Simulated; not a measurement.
A run on TiCo2 that went wrong

Intended: TiCo2, PBEsol, plane waves and PAW. The input:

```yaml
crystal:
  lattice:
    - [0.0, 3.352, 3.352]
    - [3.352, 0.0, 3.352]
    - [3.352, 3.352, 0.0]
  atoms:
    - { symbol: Ti, position: [0.125, 0.625, 0.125], spin: -0.31 }
    - { symbol: Ti, position: [0.75, 0.75, 0.75], spin: -0.31 }
    - { symbol: Co, position: [0.125, 0.125, 0.125], spin: 0.82 }
    - { symbol: Co, position: [0.625, 0.125, 0.125], spin: 0.82 }
    - { symbol: Co, position: [0.125, 0.125, 0.625], spin: 0.82 }
    - { symbol: Co, position: [0.5, 0.5, 0.5], spin: 0.82 }
basis:
  ecutwfc: 420
kpoints:
  mp_grid: { grid: [10, 10, 10] }
hamiltonian:
  xc: pbesol
scf:
  occupations: { method: gaussian, width: 0.1 }
  max_iter: 52
output:
  forces: true
  stress: true
  eigenvalues: true
  populations: true
magnetization:
  spin_polarized: true
```

Command:

```bash
dft run input.yaml --threads 1 --pin off --max-ram 2560MiB --backend cpu --events-out ev --progress --plain --runs-dir out
```

Output, shortened (HF is the Harris–Foulkes energy, dr2 the density residual in eV):

```text
Bands: 58, of which v1, the nominal top of the filled ones, is band 46 counted from 1 (45 counted from 0)
Symmetry: 6 space group operations
Space group: R3m (ITA 160), of the structure as read, at distance tolerance 4.2e-5 Å
k-points: 116 of 1000 (time reversal used)
PAW frozen core: Ti, regenerated for the run's functional, and the local potential with it (the file was generated under x = pbe(κ = 0.804, μ = 0.2195), c = pbe(β = 0.0667))
PAW frozen core: Co, regenerated for the run's functional, and the local potential with it (the file was generated under x = pbe(κ = 0.804, μ = 0.2195), c = pbe(β = 0.0667))
Initial density: superposition of atomic densities
Starting moments: Σ|m| = 3.9 μB on 6 of 6 sites
SCF iter   1: HF=-25319.885198 eV  Δρ=9.18e-2 (↑3.68e-2 ↓9.18e-2) dr2=6.44e0  dr2_m=1.15e0  M=3.365 μB ∫|m|=4.694 μB
spin=Collinear: Kerker preconditioning applied to the charge; magnetization (m = ρ↑ − ρ↓) channel mixes plain (no charge-response kernel on spin).
SCF iter   2: HF=-25317.732084 eV  Δρ=4.61e-2 (↑3.51e-2 ↓4.61e-2) dr2=2.20e0  dr2_m=8.11e-1  M=3.289 μB ∫|m|=4.764 μB
SCF iter   3: HF=-25319.201969 eV  Δρ=2.67e-2 (↑2.67e-2 ↓2.51e-2) dr2=1.25e0  dr2_m=3.16e-1  M=3.190 μB ∫|m|=4.780 μB
SCF iter   4: HF=-25320.448448 eV  Δρ=2.16e-2 (↑2.16e-2 ↓1.72e-2) dr2=9.74e-1  dr2_m=3.90e-2  M=2.995 μB ∫|m|=4.706 μB
   ...
SCF iter  15: HF=-25320.717000 eV  Δρ=1.19e-5 (↑2.63e-6 ↓1.19e-5) dr2=1.11e-7  dr2_m=1.84e-8  M=2.848 μB ∫|m|=4.834 μB
SCF iter  16: HF=-25320.717000 eV  Δρ=3.40e-6 (↑3.89e-7 ↓3.40e-6) dr2=7.76e-9  dr2_m=2.16e-9  M=2.848 μB ∫|m|=4.834 μB
SCF iter  17: F=-25320.717000 eV  HF=-25320.717000 eV  Δρ=2.18e-6 (↑1.14e-6 ↓2.18e-6) dr2=9.43e-9  dr2_m=2.13e-10  M=2.848 μB ∫|m|=4.834 μB
SCF 1 converged in 17 iterations: F = -25320.717000 eV  dr2 = 9.43e-9
SCF converged after 17 iterations
Magnetization: 2.8484 μB (47.4242 up, 44.5758 down)
Absolute magnetization: 4.8350 μB (∫|ρ↑−ρ↓|, with the PAW one-centre terms)
Per-site moments (μB) at R_I (Å): [(-0.2772, 0.9777), (-0.3433, 1.1464), (0.8032, 0.9777), (0.8032, 0.9777), (0.8032, 0.9777), (1.4081, 1.1464)]
Free energy (F): -25320.717000 eV
E sigma→0 (E₀):  -25320.701030 eV
Entropy (-TS):   -0.031942 eV (-5.324 meV/atom)
Fermi energy:    16.693782 eV
--- Forces (eV/Å), atoms counted from 1 ---
  atom   1  Ti    -0.18173103     0.18173103    -0.18173103
  atom   2  Ti     0.38458434    -0.38458434     0.38458434
  atom   3  Co    -0.03368825     0.17923248    -0.03368825
  atom   4  Co    -0.03368825     0.03368825    -0.17923248
  atom   5  Co    -0.17923248     0.03368825    -0.03368825
  atom   6  Co     0.04375678    -0.04375678     0.04375678
--- Stress (GPa, compression-positive) ---
       -8.002095       2.595497      -2.595497
        2.595497      -8.002095       2.595497
       -2.595497       2.595497      -8.002095
  P = ⅓ Tr σ = -8.0021 GPa (-80.021 kbar)
```

Task: What is the cause?
A. Fixed occupations on a metal
B. A functional's name that the program doesn't know
C. Cartesian positions typed as fractional ones
D. Two atoms' positions swapped
E. An SCF threshold too tight for the iterations allowed

Result: D. Two unlike atoms sit on each other's sites. The cure is the atoms on their own sites.

Fix (which also takes the iteration limit of the reference run):

```diff
 crystal:
   atoms:
-    - { symbol: Ti, position: [0.125, 0.625, 0.125], spin: -0.31 }
-    - { symbol: Ti, position: [0.75, 0.75, 0.75], spin: -0.31 }
-    - { symbol: Co, position: [0.125, 0.125, 0.125], spin: 0.82 }
-    - { symbol: Co, position: [0.625, 0.125, 0.125], spin: 0.82 }
-    - { symbol: Co, position: [0.125, 0.125, 0.625], spin: 0.82 }
-    - { symbol: Co, position: [0.5, 0.5, 0.5], spin: 0.82 }
+    - { symbol: Ti, position: [0.5, 0.5, 0.5], spin: -0.33 }
+    - { symbol: Ti, position: [0.75, 0.75, 0.75], spin: -0.33 }
+    - { symbol: Co, position: [0.125, 0.125, 0.125], spin: 0.85 }
+    - { symbol: Co, position: [0.625, 0.125, 0.125], spin: 0.85 }
+    - { symbol: Co, position: [0.125, 0.125, 0.625], spin: 0.85 }
+    - { symbol: Co, position: [0.125, 0.625, 0.125], spin: 0.85 }
 scf:
-  max_iter: 52
```

With the mended input the run converges and gives site moments (μB) Ti -0.28 (×2), Co +0.74 (×4), a pressure of -11.67 GPa. The faulty run's energy lay 159 meV per atom higher.

The mended run took 23 s on 1 thread of Intel(R) Xeon(R) 6975P-C (Granite Rapids), with other jobs on the host, peak memory 0.67 GiB.